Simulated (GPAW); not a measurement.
# CdAu (Pm-3m) in GPAW: convergence with bands over the usual count

Aim: find how far bands over the usual count must go before the results for CdAu settle, at PBE. This setting moves, with any that are tied to it; all else stays.

All numbers are computed with GPAW 26.7.0; they aren't measurements. Logs are shortened: lines on timing, memory, paths and dates and some standing lists are left out, and cuts for length are marked. The log counts tension as positive stress, the text compression.

## Step 1: Starting point

Symmetry: Pm-3m, No. 221, cubic system. The conventional cell has a = 3.320 Å, b = 3.320 Å, c = 3.320 Å, α = 90.00°, β = 90.00°, γ = 90.00°. Around Au (site symmetry m-3m) lie 8 Cd at 2.88 Å. Around Cd (site symmetry m-3m) lie 8 Au at 2.88 Å.

## Step 2: With bands over the usual count 0.72

File run.py:

```python
from ase.dft.bandgap import bandgap
from ase.io import read, write
from ase.units import GPa
from gpaw import GPAW, PW

atoms = read('CdAu.xyz')

calc = GPAW(mode=PW(600),
            xc='PBE',
            kpts={'size': (8, 8, 8), 'gamma': True},
            occupations={'name': 'fermi-dirac', 'width': 0.05},
            nbands=16,
            convergence={'density': 1e-05, 'energy': 1e-05},
            maxiter=100,
            txt='gpaw.txt')
atoms.calc = calc
energy = atoms.get_potential_energy()
forces = atoms.get_forces()
stress = atoms.get_stress()
calc.write('gs.gpw')
write('result.traj', atoms)
print(f'Energy: {energy:.6f} eV')
print('Forces (eV/A):')
print(forces.round(4))
print('Stress (GPa):', (stress / GPa).round(3))
print('Fermi level:', round(calc.get_fermi_level(), 4), 'eV')
print(f'Gap: {bandgap(calc)[0]:.4f} eV, direct: {bandgap(calc, direct=True)[0]:.4f} eV')
```

File CdAu.xyz:

```xyz
2
Lattice="3.3200000000 0.0000000000 0.0000000000 0.0000000000 3.3200000000 0.0000000000 0.0000000000 0.0000000000 3.3200000000" Properties=species:S:1:pos:R:3 pbc="T T T"
Au     0.0000000000      0.0000000000      0.0000000000
Cd     1.6600000000      1.6600000000      1.6600000000
```

Potentials or basis: GPAW PAW data sets (gpaw-data 1.2.1), pw.

The run is started by

```sh
$ OMP_NUM_THREADS=1 python run.py
```

Run time: 6 s. Hardware: 1 thread of Intel Xeon 6975P-C (Granite Rapids), shared host; peak memory 0.15 GiB.

Results:

* Free energy: -4.4515 eV
* Pressure: 6.7 GPa
* Band gap on the k mesh: none (metal or under the smearing width)

## Step 3: With bands over the usual count 0.8

run.py: that of step 2 with these lines changed.

```diff
@@ -11,3 +11,3 @@
             occupations={'name': 'fermi-dirac', 'width': 0.05},
-            nbands=16,
+            nbands=18,
             convergence={'density': 1e-05, 'energy': 1e-05},
```

CdAu.xyz is that of step 2.

Potentials or basis: GPAW PAW data sets (gpaw-data 1.2.1), pw.

The run is started by

```sh
$ OMP_NUM_THREADS=1 python run.py
```

Wall time 6.4 s (1 thread of Intel Xeon 6975P-C (Granite Rapids), shared host); peak memory 0.15 GiB.

It converged, with:

* Free energy: -4.4515 eV
* Pressure: 6.7 GPa
* Band gap on the k mesh: none (metal or under the smearing width)

## Step 4: With bands over the usual count 0.9

run.py: that of step 3 with these lines changed.

```diff
@@ -11,3 +11,3 @@
             occupations={'name': 'fermi-dirac', 'width': 0.05},
-            nbands=18,
+            nbands=20,
             convergence={'density': 1e-05, 'energy': 1e-05},
```

CdAu.xyz is that of step 3.

The run is started by

```sh
$ OMP_NUM_THREADS=1 python run.py
```

It took 7 s on 1 thread of Intel Xeon 6975P-C (Granite Rapids), shared host; peak memory 0.16 GiB.

It converged, with:

* Free energy: -4.4515 eV
* Pressure: 6.7 GPa
* Band gap on the k mesh: none (metal or under the smearing width)

## Step 5: With bands over the usual count 1

run.py: that of step 4 with these lines changed.

```diff
@@ -11,3 +11,3 @@
             occupations={'name': 'fermi-dirac', 'width': 0.05},
-            nbands=20,
+            nbands=22,
             convergence={'density': 1e-05, 'energy': 1e-05},
```

CdAu.xyz is that of step 4.

The run is started by

```sh
$ OMP_NUM_THREADS=1 python run.py
```

It took 7.5 s on 1 thread of Intel Xeon 6975P-C (Granite Rapids), shared host; peak memory 0.16 GiB.

It converged, with:

| Quantity | Value |
| --- | --- |
| Free energy | -4.4515 eV |
| Pressure | 6.7 GPa |
| Band gap on the k mesh | none (metal or under the smearing width) |

## Step 6: With bands over the usual count 1.3

run.py: that of step 5 with these lines changed.

```diff
@@ -11,3 +11,3 @@
             occupations={'name': 'fermi-dirac', 'width': 0.05},
-            nbands=22,
+            nbands=29,
             convergence={'density': 1e-05, 'energy': 1e-05},
```

CdAu.xyz is that of step 5.

Potentials or basis: GPAW PAW data sets (gpaw-data 1.2.1), pw.

The run is started by

```sh
$ OMP_NUM_THREADS=1 python run.py
```

Run time: 9.6 s. Hardware: 1 thread of Intel Xeon 6975P-C (Granite Rapids), shared host; peak memory 0.16 GiB.

The run converged. Its results:

```
Free energy            : -4.4515 eV
Pressure               : 6.7 GPa
Band gap on the k mesh : none (metal or under the smearing width)
```

## Step 7: With bands over the usual count 1.7

run.py: that of step 6 with these lines changed.

```diff
@@ -11,3 +11,3 @@
             occupations={'name': 'fermi-dirac', 'width': 0.05},
-            nbands=29,
+            nbands=38,
             convergence={'density': 1e-05, 'energy': 1e-05},
```

CdAu.xyz is that of step 6.

The run is started by

```sh
$ OMP_NUM_THREADS=1 python run.py
```

It took 11 s on 1 thread of Intel Xeon 6975P-C (Granite Rapids), shared host; peak memory 0.17 GiB.

The run converged. Its results:

| Property | Result |
| --- | --- |
| Free energy | -4.4515 eV |
| Pressure | 6.7 GPa |
| Band gap on the k mesh | none (metal or under the smearing width) |

## Step 8: With bands over the usual count 2.5

run.py: that of step 7 with these lines changed.

```diff
@@ -11,3 +11,3 @@
             occupations={'name': 'fermi-dirac', 'width': 0.05},
-            nbands=38,
+            nbands=55,
             convergence={'density': 1e-05, 'energy': 1e-05},
```

CdAu.xyz is that of step 7.

Potentials or basis: GPAW PAW data sets (gpaw-data 1.2.1), pw.

The run is started by

```sh
$ OMP_NUM_THREADS=1 python run.py
```

gpaw.txt:

```text
__  _  _
 | _ |_)|_||  |
 |__||  | ||/\| - 26.7.0

Input parameters:
  mode=PW(ecut=600.0),
  convergence={'density': 1e-05, 'energy': 1e-05},
  kpts=MonkhorstPack(size=(8, 8, 8), gamma=True),
  maxiter=100,
  nbands=55,
  occupations=Occupations(name='fermi-dirac', width=0.05),
  xc=XC(name='PBE')

Diagonalizing LCAO Hamiltonian
Converting LCAO to pw mode
   .-------.
  /|       |
 * |       |
 | |  Cd   |
 | .-------.
 |/       /
 Au------*

Atoms  # Å, Bohr magnetons
|   | symbol |        x |        y |        z |    initial magnetic moments |
|---|--------|----------|----------|----------|-----------------------------|
| 0 |     Au | 0.000000 | 0.000000 | 0.000000 | ( 0.0000,  0.0000,  0.0000) |
| 1 |     Cd | 1.660000 | 1.660000 | 1.660000 | ( 0.0000,  0.0000,  0.0000) |

Unit cell  # Å
| periodic |        x |        y |        z |  lengths |    angles |
|----------|----------|----------|----------|----------|-----------|
|      yes | 3.320000 | 0.000000 | 0.000000 | 3.320000 | 90.000000 |
|      yes | 0.000000 | 3.320000 | 0.000000 | 3.320000 | 90.000000 |
|      yes | 0.000000 | 0.000000 | 3.320000 | 3.320000 | 90.000000 |

Number of symmetries: 48
Symmetry operations  # r_c * U_cc + t_c -> r_c
|    | kind |            matrix            |
|----|------|------------------------------|
|  0 |  E   |  1, 0, 0,  0, 1, 0,  0, 0, 1 |
|  1 |  σ   |  1, 0, 0,  0, 1, 0,  0, 0,-1 |
|  2 |  σ   |  1, 0, 0,  0, 0, 1,  0, 1, 0 |
|  3 |  C4  |  1, 0, 0,  0, 0, 1,  0,-1, 0 |
|  4 |  C4  |  1, 0, 0,  0, 0,-1,  0, 1, 0 |
|  5 |  σ   |  1, 0, 0,  0, 0,-1,  0,-1, 0 |
|  6 |  σ   |  1, 0, 0,  0,-1, 0,  0, 0, 1 |
|  7 |  C2  |  1, 0, 0,  0,-1, 0,  0, 0,-1 |
|  8 |  σ   |  0, 1, 0,  1, 0, 0,  0, 0, 1 |
|  9 |  C2  |  0, 1, 0,  1, 0, 0,  0, 0,-1 |
| 10 |  C3  |  0, 1, 0,  0, 0, 1,  1, 0, 0 |
| 11 |  S6  |  0, 1, 0,  0, 0, 1, -1, 0, 0 |
| 12 |  S6  |  0, 1, 0,  0, 0,-1,  1, 0, 0 |
| 13 |  C3  |  0, 1, 0,  0, 0,-1, -1, 0, 0 |
| 14 |  C4  |  0, 1, 0, -1, 0, 0,  0, 0, 1 |
| 15 |  S4  |  0, 1, 0, -1, 0, 0,  0, 0,-1 |
| 16 |  C3  |  0, 0, 1,  1, 0, 0,  0, 1, 0 |
| 17 |  S6  |  0, 0, 1,  1, 0, 0,  0,-1, 0 |
| 18 |  σ   |  0, 0, 1,  0, 1, 0,  1, 0, 0 |
| 19 |  C4  |  0, 0, 1,  0, 1, 0, -1, 0, 0 |
| 20 |  C2  |  0, 0, 1,  0,-1, 0,  1, 0, 0 |
| 21 |  S4  |  0, 0, 1,  0,-1, 0, -1, 0, 0 |
| 22 |  S6  |  0, 0, 1, -1, 0, 0,  0, 1, 0 |
| 23 |  C3  |  0, 0, 1, -1, 0, 0,  0,-1, 0 |
| 24 |  S6  |  0, 0,-1,  1, 0, 0,  0, 1, 0 |
| 25 |  C3  |  0, 0,-1,  1, 0, 0,  0,-1, 0 |
| 26 |  C4  |  0, 0,-1,  0, 1, 0,  1, 0, 0 |
| 27 |  σ   |  0, 0,-1,  0, 1, 0, -1, 0, 0 |
| 28 |  S4  |  0, 0,-1,  0,-1, 0,  1, 0, 0 |
| 29 |  C2  |  0, 0,-1,  0,-1, 0, -1, 0, 0 |
| 30 |  C3  |  0, 0,-1, -1, 0, 0,  0, 1, 0 |
| 31 |  S6  |  0, 0,-1, -1, 0, 0,  0,-1, 0 |
| 32 |  C4  |  0,-1, 0,  1, 0, 0,  0, 0, 1 |
| 33 |  S4  |  0,-1, 0,  1, 0, 0,  0, 0,-1 |
| 34 |  S6  |  0,-1, 0,  0, 0, 1,  1, 0, 0 |
| 35 |  C3  |  0,-1, 0,  0, 0, 1, -1, 0, 0 |
| 36 |  C3  |  0,-1, 0,  0, 0,-1,  1, 0, 0 |
| 37 |  S6  |  0,-1, 0,  0, 0,-1, -1, 0, 0 |
| 38 |  σ   |  0,-1, 0, -1, 0, 0,  0, 0, 1 |
| 39 |  C2  |  0,-1, 0, -1, 0, 0,  0, 0,-1 |
| 40 |  σ   | -1, 0, 0,  0, 1, 0,  0, 0, 1 |
| 41 |  C2  | -1, 0, 0,  0, 1, 0,  0, 0,-1 |
| 42 |  C2  | -1, 0, 0,  0, 0, 1,  0, 1, 0 |
| 43 |  S4  | -1, 0, 0,  0, 0, 1,  0,-1, 0 |
| 44 |  S4  | -1, 0, 0,  0, 0,-1,  0, 1, 0 |
| 45 |  C2  | -1, 0, 0,  0, 0,-1,  0,-1, 0 |
| 46 |  C2  | -1, 0, 0,  0,-1, 0,  0, 0, 1 |
| 47 |  i   | -1, 0, 0,  0,-1, 0,  0, 0,-1 |

BZ-sampling:
  Number of BZ points: 512
  Number of IBZ points: 35

  Monkhorst-Pack size: [8, 8, 8]
  Monkhorst-Pack shift: [0.0625, 0.0625, 0.0625]

K-points  # in reciprocal-cell coordinates
|     |                                coordinates |     weight |
|-----|--------------------------------------------|------------|
|   0 | (  0.00000000,   0.00000000,   0.00000000) | 0.00195312 |
|   1 | (  0.12500000,   0.00000000,   0.00000000) | 0.01171875 |
|   2 | (  0.12500000,   0.12500000,   0.00000000) | 0.02343750 |
|   3 | (  0.12500000,   0.12500000,   0.12500000) | 0.01562500 |
|   4 | (  0.25000000,   0.00000000,   0.00000000) | 0.01171875 |
|   5 | (  0.25000000,   0.12500000,   0.00000000) | 0.04687500 |
|   6 | (  0.25000000,   0.12500000,   0.12500000) | 0.04687500 |
|   7 | (  0.25000000,   0.25000000,   0.00000000) | 0.02343750 |
|   8 | (  0.25000000,   0.25000000,   0.12500000) | 0.04687500 |
|   9 | (  0.25000000,   0.25000000,   0.25000000) | 0.01562500 |
| ... |                                            |            |
|  34 | (  0.50000000,   0.50000000,   0.50000000) | 0.00195312 |

Plane wave coefficients: 1236
Cutoff: 600.0 eV

Spin-components: 1 (collinear spins)
Bands:           55
Projectors:      12
Spin-degeneracy: 2
Datatype:        complex128

Parallelization:
  kpt:    1
  domain: 1
  band:   1

Density:
  Valence electrons: 23.0
  Components: 1
  Grid points: [20 20 20]
  Charge: 0.0  # |e|

Potential:
  Grid points: [20 20 20]

species:
  Au:
    name:    Gold
    Z:       79.0
    valence: 11
    core:    68
    charge:  0.0  # [|e|]
    compensation charges:
      type: gauss
      rc: 0.42  # [Å]
      lmax: 2
    cutoffs:
      filter: 2.33  # [Å]
      core: 2.81  # [Å]
    projectors
    | kind |    occ | energy [eV] | rcut [Å] |
    |------|--------|-------------|----------|
    |   6s |  1.000 |      -5.728 |    1.323 |
    |   6p |  0.000 |      -0.775 |    1.323 |
    |   5d | 10.000 |      -6.891 |    1.323 |
    |    s |        |      21.484 |    1.323 |
    |    p |        |      26.436 |    1.323 |
    |    d |        |      20.321 |    1.323 |

    Using partial waves for Au as LCAO basis

  Cd:
    name:    Cadmium
    Z:       48.0
    valence: 12
    core:    36
    charge:  0.0  # [|e|]
    compensation charges:
      type: gauss
      rc: 0.38  # [Å]
      lmax: 2
    cutoffs:
      filter: 2.12  # [Å]
      core: 2.62  # [Å]
    projectors
    | kind |    occ | energy [eV] | rcut [Å] |
    |------|--------|-------------|----------|
    |   5s |  2.000 |      -5.655 |    1.191 |
    |   5p |  0.000 |      -1.186 |    1.228 |
    |   4d | 10.000 |     -11.739 |    1.164 |
    |    s |        |      21.556 |    1.191 |
    |    p |        |      26.026 |    1.228 |
    |    d |        |      15.473 |    1.164 |

    Using partial waves for Cd as LCAO basis

Reference energy: -668771.389446  # eV

eigensolver:
  PPCG
  Converge bands: occupied
  niter=2

density mixing:
  MSR1-Mixer
  Pratt-step length: 0.05
  Maximum mixing coefficient: 0.75
  Old densities: 10
  SVD Regularization: 0.005
  Good broyden scale: 1.0
  Trust region scale: 1.0
  Backstep threshold: 4.0
  History deletion threshold: 6.0
  Fourier metric: weight=20.0, sigma=0.015

occupation numbers:
  Fermi-Dirac:
    width: 0.0500  # eV

poisson solver:
  ecut: 4800.0  # eV

xc functional:
  name: PBE with 2 nearest neighbor stencil

convergence criteria:
- Maximum integral of absolute [dens]ity change: 1e-05 electrons / valence electron
- Maximum [total energy] change in last 3 cyles: 1e-05 eV / valence electron
- Maximum integral of absolute [eigenst]ate change: 4e-08 eV^2 / valence electron
maximum number of iterations: 100

SCF iterations
|iter     | |      energy | eigst |  dens |
|---------|-|-------------|-------|-------|
|iter:   1| |   -4.761034 | +0.14 |       |
|iter:   2| |   -4.740263 | -2.30 | -1.23 |
|iter:   3| |   -4.507685 | -2.49 | -1.25 |
|iter:   4| |   -4.452599 | -3.68 | -1.76 |
|iter:   5| |   -4.450243 | -4.32 | -2.14 |
|iter:   6| |   -4.450218 | -6.43 | -3.27 |
|iter:   7| |   -4.450217c| -7.14 | -3.60 |
|iter:   8| |   -4.450216c| -8.69c| -4.36 |
|iter:   9| |   -4.450216c| -8.80c| -5.08c|

Converged in 9 steps
Energy contributions relative to reference atoms: (reference = -668771.389446)

Energy contributions:
  Kinetic:           1.534338
  Coulomb:          -0.889271
  Zero:              0.226792
  External:          0.000000
  Xc:               -5.320802
  Entropy:          -0.002547
  Spinorbit:         0.000000
  ----------------------------
  Free energy:      -4.451490
  Extrapolated:     -4.450216

dipole moment: (-11.415970, -11.415970, -11.415970)  # |e|*Ang

Fermi level: 9.373
Eigenvalues  # (at kpt = [0.000, 0.000, 0.000])
| band index |      eig [eV] | occ [0-2] |
|------------|---------------|-----------|
|          0 |        -0.332 |     2.000 |
|        ... |               |           |
|          3 |         0.698 |     2.000 |
|          4 |         0.698 |     2.000 |
|          5 |         0.698 |     2.000 |
|          6 |         4.400 |     2.000 |
|          7 |         4.400 |     2.000 |
|          8 |         5.733 |     2.000 |
[... 8 lines left out ...]
|         17 |        25.929 |     0.000 |
|         18 |        25.929 |     0.000 |
|        ... |               |           |
|         54 |        65.318 |     0.000 |

No gap
No difference between direct/indirect transitions

Forces  # eV/Ang
|        x |        y |        z |
|----------|----------|----------|
|  0.00000 | -0.00000 |  0.00000 |  # Au   0
| -0.00000 | -0.00000 | -0.00000 |  # Cd   1

Stress tensor  # eV/Ang^3
|         x |         y |         z |
|-----------|-----------|-----------|
| -0.041713 |  0.000000 |  0.000000 |
|  0.000000 | -0.041713 |  0.000000 |
|  0.000000 |  0.000000 | -0.041713 |

# Writing to gs.gpw (mode='')
```

It took 16 s on 1 thread of Intel Xeon 6975P-C (Granite Rapids), shared host; peak memory 0.18 GiB.

Results:

| Property | Result |
| --- | --- |
| Free energy | -4.4515 eV |
| Pressure | 6.7 GPa |
| Band gap on the k mesh | none (metal or under the smearing width) |

## Step 9: The series at a glance

```
bands over the usual count  energy less the tightest run, at zero smearing (meV/atom)  SCF cycles  CPU time (s)  peak memory (GiB)
                      0.72                                                       0.00           9             6               0.15
                       0.8                                                       0.00           9           6.4               0.15
                       0.9                                                       0.00           9             7               0.16
                         1                                                       0.00           9           7.5               0.16
                       1.3                                                       0.00           9           9.5               0.16
                       1.7                                                       0.00           9            11               0.17
                       2.5                                                       0.00           9            16               0.18
```

Against the tightest run, the energy stays within 1 meV/atom from 0.72 on. The tightest run that finished is the yardstick and may itself not be fully converged.

Caveats: with these Cu and Au data sets, volumes or pressures lay over 1.5 % or 2 GPa off other programs in two to four cells of ten.
